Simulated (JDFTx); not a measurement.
LiO, 2 atoms in the cell. The typed cell holds 2 atoms: a = 2.672 Å, b = 2.672 Å, c = 2.132 Å, α = 90.00°, β = 90.00°, γ = 90.00°. The cell comes from a database or a generator and needn't be the stable form of this composition. The cell isn't the ideal one: atoms moved at random, drawn with an rms of 0.05 Å.

```yaml
Program: JDFTx 1.7.0 (patched build)
Task: single point
Functional: PBEsol
Potentials_or_basis: PseudoDojo-SR-PBEsol-0.4.1-standard with smoothed tails
Cutoff: 1143 eV
Density_cutoff: 9143 eV
k_mesh: 10 × 10 × 12
Occupations: fermi-dirac, width 0.05 eV
Spin: no spin polarisation
Local_potential_set_to_-Z/r_beyond: 6 bohr
Bands: 10
Density_cutoff_over_wavefunction_cutoff: 8
Max_SCF_steps: 100
SCF_threshold_on_the_energy: 1e-09 Ha
Solver_of_the_electrons: scf
Further_solve_for_the_empty_bands: yes
```

Potentials or basis: PseudoDojo-SR-PBEsol-0.4.1-standard with smoothed tails.

Run with:

```console
$ jdftx -c 1 -i LiO.in -o LiO.out
```

Hardware: 1 thread of Intel(R) Xeon(R) 6975P-C (Granite Rapids) (shared host).

Task: How long does it take, and how much memory?

Result: Wall time 2.1 min on 1 thread of Intel(R) Xeon(R) 6975P-C (Granite Rapids), on a shared host, peak memory 0.43 GiB. Counts: scf iterations 9, bands 10, k points 604, plane waves 1335.
